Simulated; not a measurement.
## Au: equation of state with r2SCAN

Crystal: Au.

```
Au
1.0
     1.41131   -2.55593    0.00000
     1.41131    2.55593    0.00000
     0.00000    0.00000    4.89317
Au
2
Direct
  0.33467 0.66533 0.25000
  0.66533 0.33467 0.75000
```

This isn't the form of Au at room conditions, which is fcc.

| Item | Value |
| --- | --- |
| Program | unnamed code |
| Task | equation of state |
| Functional | r2SCAN |
| Potentials or basis | all-electron LAPW, scalar-relativistic |
| Basis error allowed | 0.001 eV/atom |
| k mesh | 11 × 11 × 6 |
| Occupations | fermi-dirac, width 0.05 eV |
| Spin | no spin polarisation |

```json
{
  "Equilibrium volume": "17.61 Å³/atom",
  "Bulk modulus at fixed shape and positions": "152 GPa",
  "Pressure derivative of the bulk modulus": "5.8"
}
```

Energy against volume, from the lowest point:
| volume (Å³/atom) | energy (meV/atom) |
| --- | --- |
| 16.592 | 31.83 |
| 16.945 | 12.92 |
| 17.298 | 2.68 |
| 17.651 | 0.00 |
| 18.004 | 3.94 |
| 18.357 | 13.65 |
| 18.710 | 28.40 |

All runs of the series together: 3.4 min on 1 thread of AMD EPYC 9R45 96-Core Processor (Zen 5) (shared host).

Caveat: the cell was scaled at fixed shape and fractional positions, which overstates the stiffness of a crystal with free parameters, most of all of layers and chains. The run has no spin-orbit coupling, so splittings on Au are missing.
